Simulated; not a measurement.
# C: levels of theory

Aim: for C, compare levels of theory.

Method: DFT PBE, scalar-relativistic, plane waves, PAW, and further levels as typed in the inputs.

**Experimental background.**

From “Fermi level pinning by defects can explain the large reported carbon 1s binding energy variations in diamond”, 2019, arxiv:1902.02958, for a bulk crystal of C: band gap 5.5 eV.

How close the calculation comes is told below.

## Step 1: The structure to begin with

Symmetry: Fd-3m, No. 227, cubic system. The conventional cell has a = 3.567 Å, b = 3.567 Å, c = 3.567 Å, α = 90.00°, β = 90.00°, γ = 90.00°. Around C (site symmetry -43m) lie 4 C at 1.54 Å.

As a file:

```cif
data_structure
_symmetry_space_group_name_H-M 'Fd-3m:1'
_symmetry_Int_Tables_number 227
_cell_length_a 3.5670
_cell_length_b 3.5670
_cell_length_c 3.5670
_cell_angle_alpha 90.000
_cell_angle_beta 90.000
_cell_angle_gamma 90.000
_cell_volume 45.38
loop_
_atom_site_label
_atom_site_type_symbol
_atom_site_symmetry_multiplicity
_atom_site_Wyckoff_symbol
_atom_site_fract_x
_atom_site_fract_y
_atom_site_fract_z
_atom_site_occupancy
C1 C 8 b 0.00000 0.00000 0.50000 1
```

## Step 2: Single point: C, no spin

The input, input.yaml:

```yaml
crystal:
  lattice:
    - [0.0, 1.7835, 1.7835]
    - [1.7835, 0.0, 1.7835]
    - [1.7835, 1.7835, 0.0]
  atoms:
    - { symbol: C, position: [0.0, 0.0, 0.0] }
    - { symbol: C, position: [0.25, 0.25, 0.25] }
scf:
  occupations: { method: fixed }
  n_extra_bands: 6
output:
  eigenvalues: true
  write_density: true
  write_potential: true
  elf: true
  volumetric_format: npy
kpoints:
  mp_grid: { grid: [8, 8, 8] }
hamiltonian:
  xc: pbe
```

Command:

```
$ dft run input.yaml --threads 2 --pin off --max-ram 6144MiB --backend cpu --events-out ev --progress --plain --runs-dir out
```

The program printed, shortened:

```text
Warning: RAYON_NUM_THREADS=2 ignored (pool sized by the plan → 2); use --threads N
scf.n_extra_bands = 6 over 4 filled bands (N_el = 8.0): the run solves 10 bands
[...]
Pseudopotentials: kind: paw
Pseudopotential: C, paw, valence charge 4, recommended cutoff 420 eV (normal), C.paw
Functional definition: PBE
[...]
Crystal: 2 atoms, lattice volume = 11.346 Å³
Basis set: ecut = 420 eV, 229 PW (Γ)
Bands: 10, of which v1, the nominal top of the filled ones, is band 4 counted from 1 (3 counted from 0)
Symmetry: 48 space group operations
Space group: Fd-3m (ITA 227), of the structure as read, at distance tolerance 2.2e-5 Å
k-points: 29 of 512
[...]
SCF iter   1: F=—  HF=-501.614575 eV  |F-HF|=—  |Δ(HF+E_count)|=         —  Δρ=1.76e-3  dr2=9.75e-5  ethr=1.77e-3  ⟨swp⟩=3.8  Hψ=1535  notcnv=0  defer=104
[...]
SCF iter   6: F=-501.614628 eV  HF=-501.614628 eV  |F-HF|=6.48e-12  |Δ(HF+E_count)|=  6.08e-10  Δρ=2.53e-7  dr2=1.77e-12  ethr=4.15e-12  ⟨swp⟩=5.7  Hψ=1540  notcnv=0
[...]
SCF converged after 6 iterations
Free energy (F): -501.614628 eV
[...]
E sigma→0 (E₀):  -501.614628 eV
Fermi energy:    13.312912 eV
[...]
--- Band table (eV; the first three rows and the last of 29) ---
  k-point 0: bands = ["-8.1634", "13.3129", "13.3129", "13.3129", "18.9061", "18.9061", "18.9061", "26.5859", "32.5639", "39.8298"]
[...]
```

Wall time 0.36 s (2 threads of AMD EPYC 7R13 (Zen 3), shared host); peak memory 0.28 GiB.

Axes a, b and c in the maps are those of this run's conventional cell (a, b, c = 3.567, 3.567, 3.567 Å).

Density in a lattice plane of the grid's cell (edges 3.57 and 3.57 Å, at 0.000 of the third edge), which holds C.

Ten even steps from '0' (0.09 e/Å³) to '9' (1.81 e/Å³):
```
999864210000000001246899
998753211000000011235789
766543211100000111234566
444433221111111112233444
222222222222222222222222
111112233444444433221111
000111234566766543211100
000011235789998753211000
000001246899999864210000
000001246899999864210000
000001246899999864210000
000011235789998753211000
000111234566766543211100
111112233444444433221111
222222222222222222222222
444433221111111112233444
766543211100000111234566
998753211000000011235789
999864210000000001246899
999864210000000001246899
```
Columns run along the first of these edges and rows up along the second, over one cell in 24 and 20 even steps from the bottom left corner. Atoms in the plane (fractional): C at (0.00, 0.00), C at (0.50, 0.50).

ELF in the same plane.

Values, 12 rows by 12 columns:
```
0.26 0.52 0.73 0.52 0.20 0.07 0.04 0.07 0.20 0.52 0.73 0.51
0.64 0.73 0.74 0.53 0.31 0.20 0.15 0.20 0.31 0.53 0.74 0.73
0.47 0.52 0.53 0.50 0.53 0.52 0.48 0.52 0.53 0.50 0.53 0.52
0.15 0.20 0.30 0.53 0.74 0.73 0.64 0.73 0.74 0.53 0.31 0.20
0.04 0.07 0.20 0.52 0.73 0.52 0.25 0.51 0.73 0.52 0.20 0.07
0.02 0.04 0.15 0.47 0.64 0.26 0.01 0.25 0.64 0.48 0.15 0.04
0.04 0.07 0.20 0.52 0.73 0.51 0.26 0.52 0.73 0.52 0.20 0.07
0.15 0.20 0.31 0.53 0.74 0.73 0.64 0.73 0.74 0.53 0.31 0.20
0.48 0.52 0.53 0.50 0.53 0.52 0.47 0.52 0.53 0.50 0.53 0.52
0.64 0.73 0.74 0.53 0.31 0.20 0.15 0.20 0.30 0.53 0.74 0.73
0.25 0.51 0.73 0.52 0.20 0.07 0.04 0.07 0.20 0.52 0.73 0.52
0.01 0.25 0.64 0.48 0.15 0.04 0.02 0.04 0.15 0.47 0.64 0.26
```
Columns run along the first of these edges and rows up along the second, over one cell in 12 and 12 even steps from the bottom left corner. Atoms in the plane (fractional): C at (0.00, 0.00), C at (0.50, 0.50).

Both are smooth fields of the valence electrons: close to the nuclei they are not physical.

Outside the cores ELF peaks at 0.94 on the C–C line, 0.7 Å from C.

## Step 3: Single point: r2SCAN

Edit input.yaml of step 2 so:

```diff
@@ -13,6 +13,2 @@
   eigenvalues: true
-  write_density: true
-  write_potential: true
-  elf: true
-  volumetric_format: npy
 kpoints:
@@ -20,2 +16,2 @@
 hamiltonian:
-  xc: pbe
+  xc: r2scan
```

Command:

```
$ dft run input.yaml --threads 2 --pin off --max-ram 6144MiB --backend cpu --events-out ev --progress --plain --runs-dir out
```

The program printed, shortened:

```text
Warning: RAYON_NUM_THREADS=2 ignored (pool sized by the plan → 2); use --threads N
scf.n_extra_bands = 6 over 4 filled bands (N_el = 8.0): the run solves 10 bands
[...]
Pseudopotentials: kind: paw
Pseudopotential: C, paw, valence charge 4, recommended cutoff 500 eV (meta_gga), C.paw
Functional definition: r2SCAN
[...]
Crystal: 2 atoms, lattice volume = 11.346 Å³
Basis set: ecut = 500 eV, 283 PW (Γ), exchange–correlation on 80×80×80 points (64 copies of the dense FFT grid, shifted against one another)
Bands: 10, of which v1, the nominal top of the filled ones, is band 4 counted from 1 (3 counted from 0)
Symmetry: 48 space group operations
Space group: Fd-3m (ITA 227), of the structure as read, at distance tolerance 2.2e-5 Å
k-points: 29 of 512
[...]
SCF iter   1: F=—  HF=-503.054347 eV  |F-HF|=—  |Δ(HF+E_count)|=         —  Δρ=8.87e-3  dr2=2.39e-3  dr2_τ=3.81e-1  ethr=1.77e-3  ⟨swp⟩=4.0  Hψ=1568  notcnv=0  defer=98
[...]
SCF iter   6: F=-503.110150 eV  HF=-503.110150 eV  |F-HF|=1.34e-9  |Δ(HF+E_count)|=   1.90e-7  Δρ=6.81e-6  dr2=1.51e-9  dr2_τ=2.13e-10  ethr=1.25e-9  ⟨swp⟩=6.9  Hψ=1384  notcnv=0
[...]
SCF converged after 6 iterations
Free energy (F): -503.110150 eV
[...]
E sigma→0 (E₀):  -503.110150 eV
Fermi energy:    13.284832 eV
[...]
--- Band table (eV; the first three rows and the last of 29) ---
  k-point 0: bands = ["-9.3851", "13.2848", "13.2848", "13.2848", "19.1642", "19.1642", "19.1642", "27.0530", "33.6359", "40.6131"]
[...]
```

Wall time 0.41 s (2 threads of AMD EPYC 7R13 (Zen 3), shared host); peak memory 0.3 GiB.

## Step 4: Single point: HSE06, mesh 6×6×6

Edit input.yaml of step 3 so:

```diff
@@ -14,4 +14,4 @@
 kpoints:
-  mp_grid: { grid: [8, 8, 8] }
+  mp_grid: { grid: [6, 6, 6] }
 hamiltonian:
-  xc: r2scan
+  xc: hse06
```

Command:

```
$ dft run input.yaml --threads 2 --pin off --max-ram 6144MiB --backend cpu --events-out ev --progress --plain --runs-dir out
```

The program printed, shortened:

```text
Warning: RAYON_NUM_THREADS=2 ignored (pool sized by the plan → 2); use --threads N
scf.n_extra_bands = 6 over 4 filled bands (N_el = 8.0): the run solves 10 bands
[...]
Pseudopotentials: kind: paw
Pseudopotential: C, paw, valence charge 4, recommended cutoff 420 eV (normal), C.paw
Functional definition: HSE06
[...]
davidson cushion auto → on  (no smearing: the cushion is to keep the highest requested band from converging to the state above it; pin scf.eigensolver.cushion to override)
Crystal: 2 atoms, lattice volume = 11.346 Å³
Basis set: ecut = 420 eV, 229 PW (Γ)
Bands: 10, of which v1, the nominal top of the filled ones, is band 4 counted from 1 (3 counted from 0)
Symmetry: 48 space group operations
Space group: Fd-3m (ITA 227), of the structure as read, at distance tolerance 2.2e-5 Å
k-points: 16 of 216
[...]
SCF 2 stopped early in 4 iterations: F = -501.753790 eV  dr2 = 1.80e-6
hybrid outer 1: dexx = +1.971e-3 eV, tail = 1.21e-5 eV
[...]
Frozen-core exchange: fock
[...]
SCF iter   2: F=-501.753843 eV  HF=-501.753843 eV  |F-HF|=4.55e-9  |Δ(HF+E_count)|=   2.14e-8  Δρ=1.68e-5  dr2=9.29e-9  ethr=6.26e-11  ⟨swp⟩=2.1  Hψ=844  notcnv=0
[...]
hybrid outer 2: dexx = +1.127e-7 eV, tail = 2.39e-8 eV, Δε = 2.16e-3 eV (about 1.18e-4 eV left of the loop's levels)
hybrid SCF converged: 2 outer / 6 inner (+2 warm-up), last move |dexx| = 1.13e-7 eV, tail = 2.39e-8 eV
Stability not checked: this state was not tested for a lower state beside it, because the functional holds exact exchange (a hybrid, or Hartree-Fock), whose exchange loop this test does not read (fock_operator; see scf.lower_state_search)
Free energy (F): -501.753843 eV
Frozen-core exchange: fock
[...]
E sigma→0 (E₀):  -501.753843 eV
Fermi energy:    12.692200 eV
[...]
--- Band table (eV; the first three rows and the last of 16) ---
  k-point 0: bands = ["-10.8313", "12.6922", "12.6922", "12.6922", "19.6737", "19.6737", "19.6737", "27.9103", "33.5025", "40.9581"]
[...]
```

It took 1.6 s on 2 threads of AMD EPYC 7R13 (Zen 3), shared host; peak memory 0.42 GiB.

## Step 5: Summary of results

| step | level | k mesh | volume (Å³/atom) | pressure (GPa) | energy (eV) | gap on the mesh (eV) | gap less the measured one (eV) | time |
| --- | --- | --- | --- | --- | --- | --- | --- | --- |
| 2 | PBE | 8×8×8 | 5.67 | n/a | -501.615 | 4.14 | -1.36 | 0.36 s |
| 3 | r2SCAN | 8×8×8 | 5.67 | n/a | -503.110 | 4.35 | -1.15 | 0.41 s |
| 4 | HSE06 | 6×6×6 | 5.67 | n/a | -501.754 | 5.33 | -0.17 | 1.6 s |

Totals of different systems or levels have different zeros; only balanced differences at one level mean anything.

The measured gap used in the table is 5.5 eV (quoted in “Fermi level pinning by defects can explain the large reported carbon 1s binding energy variations in diamond”, 2019, arxiv:1902.02958); excitons, temperature and zero-point motion are not in these runs.
